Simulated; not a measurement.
LaSc₃B₄O₁₂: a ladder of calculations

Cell of run 1: a computed structure from the Materials Project (it need not be an observed phase), atoms as given.

Space group R32:H (No. 155); a = 9.6237, c = 8.5183 Å, γ = 120.00°.

```
site  Wyckoff  site symmetry       x       y       z
  La       3a             32  0.0000  0.0000  0.0000
  Sc       9d             .2  0.1604  0.8271  0.3333
  B5       9e             .2  0.4885  0.0000  0.5000
  B7       3b             32  0.0000  0.0000  0.5000
  O9      18f              1  0.1922  0.0113  0.1842
 O11       9e             .2  0.8553  0.8553  0.5000
 O14       9e             .2  0.0000  0.6328  0.5000
```

One atom of each set is listed; the run and its k-mesh use a cell of 20 atoms with edges of 6.24, 6.24, 6.24 Å.

All runs are DFT with the program (plane waves and PAW, scalar-relativistic unless spin–orbit coupling is named, Γ-centred meshes, Fermi–Dirac smearing where given) in this cell.

Run 1: PBE, atoms as given; 420 eV, 4×4×4 k-points, smearing 0.02 eV.
Run 2: r2SCAN, atoms as given; 500 eV, 4×4×4 k-points, smearing 0.02 eV.
Run 3: PBE with spin–orbit coupling, atoms as given; 420 eV, 4×4×4 k-points, smearing 0.02 eV.

| run | La V_zz (η) | B7 V_zz (η) | O9 V_zz (η) | O11 V_zz (η) | O14 V_zz (η) |
| --- | --- | --- | --- | --- | --- |
| 1 | -26.3 (0.00) | 2.53 (0.00) | -6.16 (0.84) | -5.85 (0.63) | -5.42 (0.92) |
| 2 | ? | ? | ? | ? | ? |
| 3 | -26.3 (0.00) | 2.53 (0.00) | -6.17 (0.84) | -5.85 (0.63) | -5.42 (0.92) |

V_zz in 10²¹ V/m²; 5 of the 7 sets of like atoms are followed.

(1) Estimate the row of run 2.

Results:

(1) La: -27.0 (0.00); B7: 2.66 (0.00); O9: -6.26 (0.86); O11: -5.92 (0.66); O14: -5.55 (0.93). It lies nearest to run 3, from whose tensors on these sites it differs by 0.67 at most (largest principal value of the difference, on La). Taken one at a time, the functional (r2SCAN with its higher cutoff) moves the tensors on these sites by up to 0.71 (largest principal value of the change, on La), spin–orbit coupling by 0.05 (La).

In run 2 the atoms aren't at the calculated equilibrium (largest force 0.36 eV/Å).

Run times: 3 timed runs behind this (inputs of 20 atoms) needed 20 s to 3.2 min of wall time each, on one thread of Intel Xeon 6975P-C (Granite Rapids). Launch command: `dft run input.yaml --threads 1 --pin off --max-ram 2560MiB --backend cpu --events-out ev --progress --plain --runs-dir out`. The hosts were shared, so the times are rough. The program was a development build.
